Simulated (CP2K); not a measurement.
Runs of CP2K 2026.2 on LiH. It takes space group Fm-3m (No. 225, cubic). Conventional cell: a = 4.073 Å, b = 4.073 Å, c = 4.073 Å, α = 90.00°, β = 90.00°, γ = 90.00°. Around Li (site symmetry m-3m) lie 6 H at 2.04 Å. H (site symmetry m-3m) has 6 Li at 2.04 Å as nearest neighbours. 

| level | cutoff radius of the dispersion sum (A) | gap on the mesh (eV) | pressure (GPa) | relaxed volume (Å³/atom) |
| --- | --- | --- | --- | --- |
| PBE+D3(BJ) | 20 | 3.35 | 0.0 | 7.48 |
| PBE+D4 | 20 | 3.43 | 0.0 | 7.95 |
| PBE | - | (b) | 0.0 | 8.21 |
| PBE+D2 | 20 | 3.27 | -0.1 | (c) |
| PBE+D3 | 20 | 3.38 | 0.0 | (a) |

Alike in all rows: task relaxation of cell and atoms; potentials or basis POTENTIAL_UZH Li GTH-PBE-q3, H GTH-PBE-q1; DZVP-MOLOPT-PBE-GTH basis; no spin polarisation; cell relaxed; k mesh 9 × 9 × 9; smearing fermi-dirac 0.05 eV.

Problem. Fill in the values left out.

Solution. (a) 7.67; (b) 3.46; (c) 7.06.

Caveats: an odd mesh through Γ misses points on the zone boundary, where band edges often lie; the basis of atomic orbitals isn't converged, which shifts pressures, moduli and gaps; the run breaks the cell's symmetry a little; the volume moved by over 15 % at a fixed basis, so the end points are rough (some runs).

Wall times with 2 atoms in the input: PBE cell relaxation, 1.8 min; PBE+D4 cell relaxation, 1.8 min; PBE+D3 cell relaxation, 2.3 min; PBE+D3(BJ) cell relaxation, 2.4 min; PBE+D2 cell relaxation, 3.4 min. They ran on one thread of Intel Xeon 6975P-C (Granite Rapids). Each time covers all that its run computed. The hosts were shared with other jobs, which can slow a run.
